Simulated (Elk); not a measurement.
# Bi2Te2S (Tetradymite) (R-3m) in Elk: reference runs

Aim: a first look at Bi2Te2S (Tetradymite) with PBE, on the cell as given.

All numbers are computed with Elk 11.2.3 (patched build); they aren't measurements. Logs are shortened: lines on timing, memory, paths and dates and some standing lists are left out, and cuts for length are marked.

### Step 1. The crystal as given

The structure is trigonal, space group R-3m (No. 166). The conventional cell has a = 4.325 Å, b = 4.325 Å, c = 30.071 Å, α = 90.00°, β = 90.00°, γ = 120.00°. Bi (site symmetry 3m) has 3 S at 3.06 Å and 3 Te at 3.13 Å as nearest neighbours. Te (site symmetry 3m) has 3 Bi at 3.13 Å as nearest neighbours. S (site symmetry -3m) is surrounded by 6 Bi at 3.06 Å.

### Step 2. Single point, PBE

elk.in

```
tasks
  0
  33
  43
  53

xctype
  20

rgkmax
  10.0

gmaxvr
  20.0

lmaxapw
  10

lmaxo
  10

nrmtscf
  1.5

nxlo
  2

lorbcnd
  .true.

nempty
  8

epspot
  1e-06

epsengy
  1e-05

maxscl
  120

stype
  3

swidth
  0.001837466

tforce
  .true.

plot3d
  0 0 0
  1 0 0
  0 1 0
  0 0 1
  37 37 37

tshift
  .false.

sppath
  './'

avec
  4.08693974559 2.35959576220 18.94184866313
  -4.08693974559 2.35959576220 18.94184866313
  0.00000000000 -4.71919152459 18.94184866313

atoms
  3
  'Bi.in'
  2
  0.3920000000 0.3920000000 0.3920000000   0.000 0.000 0.000
  0.6080000000 0.6080000000 0.6080000000   0.000 0.000 0.000
  'Te.in'
  2
  0.7880000000 0.7880000000 0.7880000000   0.000 0.000 0.000
  0.2120000000 0.2120000000 0.2120000000   0.000 0.000 0.000
  'S.in'
  1
  0.0000000000 0.0000000000 0.0000000000   0.000 0.000 0.000

ngridk
  7 7 7
```

Bi.in

```
 'Bi'                                       : spsymb
 'bismuth'                                  : spname
  -83.0000                                  : spzn
   380947.9285                              : spmass
  0.219529E-06    2.8000    49.7254    700    : rminsp, rmt, rmaxsp, nrmt
  24                                        : nstsp
   1   0   1   2.00000  T                   : nsp, lsp, ksp, occsp, spcore
   2   0   1   2.00000  T
   2   1   1   2.00000  T
   2   1   2   4.00000  T
   3   0   1   2.00000  T
   3   1   1   2.00000  T
   3   1   2   4.00000  T
   3   2   2   4.00000  T
   3   2   3   6.00000  T
   4   0   1   2.00000  T
   4   1   1   2.00000  T
   4   1   2   4.00000  T
   4   2   2   4.00000  T
   4   2   3   6.00000  T
   4   3   3   6.00000  T
   4   3   4   8.00000  T
   5   0   1   2.00000  T
   5   1   1   2.00000  T
   5   1   2   4.00000  T
   5   2   2   4.00000  F
   5   2   3   6.00000  F
   6   0   1   2.00000  F
   6   1   1   1.00000  F
   6   1   2   2.00000  F
   1                                        : apword
    0.1500   0  F                           : apwe0, apwdm, apwve
   0                                        : nlx
   5                                        : nlorb
   0   2                                    : lorbl, lorbord
    0.1500   0  F                           : lorbe0, lorbdm, lorbve
    0.1500   1  F
   1   2                                    : lorbl, lorbord
    0.1500   0  F                           : lorbe0, lorbdm, lorbve
    0.1500   1  F
   2   2                                    : lorbl, lorbord
    0.1500   0  F                           : lorbe0, lorbdm, lorbve
    0.1500   1  F
   2   2                                    : lorbl, lorbord
    0.1500   0  F                           : lorbe0, lorbdm, lorbve
   -0.9498   0  T
   0   2                                    : lorbl, lorbord
    0.1500   0  F                           : lorbe0, lorbdm, lorbve
   -0.5393   0  T
```

Te.in

```
 'Te'                                       : spsymb
 'tellurium'                                : spname
  -52.0000                                  : spzn
   232600.5708                              : spmass
  0.277350E-06    2.6000    40.9670    600    : rminsp, rmt, rmaxsp, nrmt
  17                                        : nstsp
   1   0   1   2.00000  T                   : nsp, lsp, ksp, occsp, spcore
   2   0   1   2.00000  T
   2   1   1   2.00000  T
   2   1   2   4.00000  T
   3   0   1   2.00000  T
   3   1   1   2.00000  T
   3   1   2   4.00000  T
   3   2   2   4.00000  T
   3   2   3   6.00000  T
   4   0   1   2.00000  T
   4   1   1   2.00000  T
   4   1   2   4.00000  T
   4   2   2   4.00000  F
   4   2   3   6.00000  F
   5   0   1   2.00000  F
   5   1   1   2.00000  F
   5   1   2   2.00000  F
   1                                        : apword
    0.1500   0  F                           : apwe0, apwdm, apwve
   0                                        : nlx
   5                                        : nlorb
   0   2                                    : lorbl, lorbord
    0.1500   0  F                           : lorbe0, lorbdm, lorbve
    0.1500   1  F
   1   2                                    : lorbl, lorbord
    0.1500   0  F                           : lorbe0, lorbdm, lorbve
    0.1500   1  F
   2   2                                    : lorbl, lorbord
    0.1500   0  F                           : lorbe0, lorbdm, lorbve
    0.1500   1  F
   2   2                                    : lorbl, lorbord
    0.1500   0  F                           : lorbe0, lorbdm, lorbve
   -1.5022   0  T
   0   2                                    : lorbl, lorbord
    0.1500   0  F                           : lorbe0, lorbdm, lorbve
   -0.5594   0  T
```

S.in

```
 'S'                                        : spsymb
 'sulphur'                                  : spname
  -16.0000                                  : spzn
   58450.91931                              : spmass
  0.500000E-06    2.2000    35.5775    400    : rminsp, rmt, rmaxsp, nrmt
   7                                        : nstsp
   1   0   1   2.00000  T                   : nsp, lsp, ksp, occsp, spcore
   2   0   1   2.00000  T
   2   1   1   2.00000  T
   2   1   2   4.00000  T
   3   0   1   2.00000  F
   3   1   1   2.00000  F
   3   1   2   2.00000  F
   1                                        : apword
    0.1500   0  F                           : apwe0, apwdm, apwve
   0                                        : nlx
  4    : nlorb
   0   2                                    : lorbl, lorbord
    0.1500   0  F                           : lorbe0, lorbdm, lorbve
    0.1500   1  F
   1   2                                    : lorbl, lorbord
    0.1500   0  F                           : lorbe0, lorbdm, lorbve
    0.1500   1  F
   0   2                                    : lorbl, lorbord
    0.1500   0  F                           : lorbe0, lorbdm, lorbve
   -0.6346   0  T
   2   2
    0.3000   0  F
    0.3000   1  F
```

Potentials or basis: APW+lo converged.

Run with:

```
$ OMP_NUM_THREADS=8 elk
```

INFO.OUT:

```text
┌─────────────────────────┐
│ Elk code version 11.2.3 │
└─────────────────────────┘

All units are atomic (Hartree, Bohr, etc.)

┌─────────────────────────────────────────────────┐
│ Ground-state run starting from atomic densities │
└─────────────────────────────────────────────────┘

Lattice vectors :
   4.086939746       2.359595762       18.94184866
  -4.086939746       2.359595762       18.94184866
   0.000000000      -4.719191525       18.94184866

Reciprocal lattice vectors :
  0.7686907195      0.4438037938      0.1105697305
 -0.7686907195      0.4438037938      0.1105697305
 -0.9105760460E-17 -0.8876075877      0.1105697305

Unit cell volume      :    1095.997227
Brillouin zone volume :   0.2263237601

Muffin-tin inner radius fraction :   0.1000000000E-01

Nuclei treated as point charges

Species : 1 (Bi)
 parameters loaded from : Bi.in
 name : bismuth
 nuclear charge    :   -83.00000000
 electronic charge :    83.00000000
 atomic mass :    380947.9285
 muffin-tin radius :    2.800000000
 number of radial points in muffin-tin :   1049
 inner part over the whole radius :   0.9974849821E-02
 number on inner part of muffin-tin    :    761
 approximate nuclear radius :   0.1052171418E-03
 number of mesh points to nuclear radius :    412
 atomic positions (lattice), magnetic fields (Cartesian) :
  1 :   0.39200000  0.39200000  0.39200000    0.00000000  0.00000000  0.00000000
  2 :  -0.39200000 -0.39200000 -0.39200000    0.00000000  0.00000000  0.00000000

Species : 2 (Te)
 parameters loaded from : Te.in
 name : tellurium
 nuclear charge    :   -52.00000000
 electronic charge :    52.00000000
 atomic mass :    232600.5708
 muffin-tin radius :    2.600000000
 number of radial points in muffin-tin :    897
 inner part over the whole radius :   0.9944717976E-02
 number on inner part of muffin-tin    :    646
 approximate nuclear radius :   0.8944870508E-04
 number of mesh points to nuclear radius :    338
 atomic positions (lattice), magnetic fields (Cartesian) :
  1 :  -0.21200000 -0.21200000 -0.21200000    0.00000000  0.00000000  0.00000000
  2 :   0.21200000  0.21200000  0.21200000    0.00000000  0.00000000  0.00000000

Species : 3 (S)
 parameters loaded from : S.in
 name : sulphur
 nuclear charge    :   -16.00000000
 electronic charge :    16.00000000
 atomic mass :    58450.91931
 muffin-tin radius :    2.200000000
 number of radial points in muffin-tin :    597
 inner part over the whole radius :   0.9945282708E-02
 number on inner part of muffin-tin    :    422
 approximate nuclear radius :   0.6195814986E-04
 number of mesh points to nuclear radius :    199
 atomic positions (lattice), magnetic fields (Cartesian) :
  1 :   0.00000000  0.00000000  0.00000000    0.00000000  0.00000000  0.00000000

Total number of atoms per unit cell :    5
Total muffin-tin volume :    375.7512365
 ratio of muffin-tin to unit cell volume :   0.3428395869

Spin treatment :
 spin-unpolarised

Number of Bravais lattice symmetries :   12
Number of crystal symmetries         :   12
Crystal has inversion symmetry
Real symmetric eigensolver will be used

k-point grid :      7     7     7
[... 100 lines left out ...]
 total charge                :    286.0000000
 error                       :   0.2241437044E-02

┌─────────────────┐
│ Loop number : 2 │
└─────────────────┘

Energies :
 Fermi                       :     0.68476552156449E-01
 sum of occupied eigenvalues :     -35271.180163738
 electron kinetic            :      65266.813716318
 core electron kinetic       :      64625.506795341
 Coulomb                     :     -121250.63010891
 Coulomb potential           :     -98983.497229925
 nuclear-nuclear             :     -4215.3662668687
 electron-nuclear            :     -135147.84200991
 Madelung                    :     -71758.881493946
 xc potential                :     -1554.4966501322
 exchange                    :     -1158.8656311973
 correlation                 :     -16.481475044374
 electron entropic           :    -0.39582201753650E-05
 total energy                :     -57159.163502790
[... 12 lines left out ...]
 interstitial                :    9.904315945
 muffin-tins (core leakage)
  species : 1 (Bi)
   atom 1                    :    80.74243296     (  0.6873622880E-03)
   atom 2                    :    80.74243296     (  0.6873622880E-03)
  species : 2 (Te)
   atom 1                    :    49.92266150     (  0.3993109509E-03)
   atom 2                    :    49.92266150     (  0.3993109509E-03)
  species : 3 (S)
   atom 1                    :    14.76549514     (  0.6659488589E-04)
 total in muffin-tins        :    276.0956841
 total calculated charge     :    285.9977598
 total charge                :    286.0000000
 error                       :   0.2240179158E-02

RMS change in Kohn-Sham potential (target) :   0.1691439213     (  0.1000000000E-05)
Absolute change in total energy (target)   :    1.398512319     (  0.1000000000E-04)

[... 16 loops left out; their totals and residuals stand in TOTENERGY.OUT and RMSDVS.OUT ...]

┌──────────────────┐
│ Loop number : 19 │
└──────────────────┘

Energies :
 Fermi                       :     0.19768152629340
 sum of occupied eigenvalues :     -35238.231234121
 electron kinetic            :      65269.179232612
 core electron kinetic       :      64623.924603076
 Coulomb                     :     -121250.01180107
 Coulomb potential           :     -98970.663931643
 nuclear-nuclear             :     -4215.3662668687
 electron-nuclear            :     -135157.40070866
 Madelung                    :     -71764.679835250
 xc potential                :     -1536.7465350900
 exchange                    :     -1158.8695100795
 correlation                 :     -16.486898531936
 electron entropic           :    -0.70579519992788E-05
 total energy                :     -57156.188984129
[... 12 lines left out ...]
 interstitial                :    9.865470458
 muffin-tins (core leakage)
  species : 1 (Bi)
   atom 1                    :    80.98054811     (  0.6599762970E-03)
   atom 2                    :    80.98054811     (  0.6599762970E-03)
  species : 2 (Te)
   atom 1                    :    49.87695683     (  0.3955924984E-03)
   atom 2                    :    49.87695683     (  0.3955924984E-03)
  species : 3 (S)
   atom 1                    :    14.41951967     (  0.6789887827E-04)
 total in muffin-tins        :    276.1345295
 total calculated charge     :    285.9978203
 total charge                :    286.0000000
 error                       :   0.2179703511E-02

RMS change in Kohn-Sham potential (target) :   0.2334096867E-07 (  0.1000000000E-05)
Absolute change in total energy (target)   :   0.8468785381E-05 (  0.1000000000E-04)

Convergence targets achieved

┌──────────────────┐
│ Loop number : 20 │
└──────────────────┘

Energies :
 Fermi                       :     0.19768152357464
 sum of occupied eigenvalues :     -35238.231234375
 electron kinetic            :      65269.179232934
 core electron kinetic       :      64623.924603436
 Coulomb                     :     -121250.01180128
 Coulomb potential           :     -98970.663932910
 nuclear-nuclear             :     -4215.3662668687
 electron-nuclear            :     -135157.40070780
 Madelung                    :     -71764.679834823
 xc potential                :     -1536.7465343988
 exchange                    :     -1158.8695100735
 correlation                 :     -16.486898533114
 electron entropic           :    -0.70579528293929E-05
 total energy                :     -57156.188984009
[... 12 lines left out ...]
 interstitial                :    9.865470484
 muffin-tins (core leakage)
  species : 1 (Bi)
   atom 1                    :    80.98054807     (  0.6599762973E-03)
   atom 2                    :    80.98054807     (  0.6599762973E-03)
  species : 2 (Te)
   atom 1                    :    49.87695685     (  0.3955924983E-03)
   atom 2                    :    49.87695685     (  0.3955924983E-03)
  species : 3 (S)
   atom 1                    :    14.41951967     (  0.6789887675E-04)
 total in muffin-tins        :    276.1345295
 total calculated charge     :    285.9978203
 total charge                :    286.0000000
 error                       :   0.2179703509E-02

┌──────────────────────────────┐
│ Self-consistent loop stopped │
└──────────────────────────────┘

Warning : core states of species 1 leak from the muffin-tin :   0.6599762973E-03

Warning : core states of species 2 leak from the muffin-tin :   0.3955924983E-03

Wrote STATE.OUT

Warning : forces can be off the total's slope at a low rgkmax or by a GGA

Forces :
 species :    1 (Bi)
  atom :    1
   Hellmann-Feynman          :    -0.00000000   -0.00000000    0.25945520
   IBS                       :     0.00000000    0.00000000   -0.25135760
   total force               :    -0.00000000   -0.00000000    0.00809759
   total magnitude           :     0.00809759
  atom :    2
   Hellmann-Feynman          :     0.00000000    0.00000000   -0.25945520
   IBS                       :    -0.00000000   -0.00000000    0.25135760
   total force               :     0.00000000    0.00000000   -0.00809759
   total magnitude           :     0.00809759
 species :    2 (Te)
  atom :    1
   Hellmann-Feynman          :    -0.00000000   -0.00000000    0.21406129
   IBS                       :     0.00000000    0.00000000   -0.22763158
   total force               :     0.00000000    0.00000000   -0.01357029
   total magnitude           :     0.01357029
  atom :    2
   Hellmann-Feynman          :     0.00000000    0.00000000   -0.21406129
   IBS                       :    -0.00000000   -0.00000000    0.22763158
   total force               :    -0.00000000   -0.00000000    0.01357029
   total magnitude           :     0.01357029
 species :    3 (S)
  atom :    1
   Hellmann-Feynman          :     0.00000000    0.00000000   -0.00000000
   IBS                       :     0.00000000    0.00000000    0.00000000
   total force               :     0.00000000    0.00000000   -0.00000000
   total magnitude           :     0.00000000
```

Wall time 6.3 min (8 threads of Intel Xeon 6975P-C (Granite Rapids), shared host); peak memory 2.4 GiB.

What came out:

```yaml
Free_energy: -1555299.1348 eV
Largest_force: 0.698 eV/Å
Band_gap_on_the_k_mesh: 0.23 eV, direct
```

Forces in eV/Å, atoms in the order of the input:
```
Bi   0.000  0.000  0.416
Bi   0.000  0.000 -0.416
Te   0.000  0.000 -0.698
Te   0.000  0.000  0.698
S    0.000  0.000  0.000
```

Caveat: spin-orbit coupling is left out, which as a rule narrows the gap of such compounds by several tenths of an eV; an odd mesh through Γ misses points on the zone boundary, where band edges often lie; forces at this basis size can be off by some per cent; some core charge leaks from the spheres.
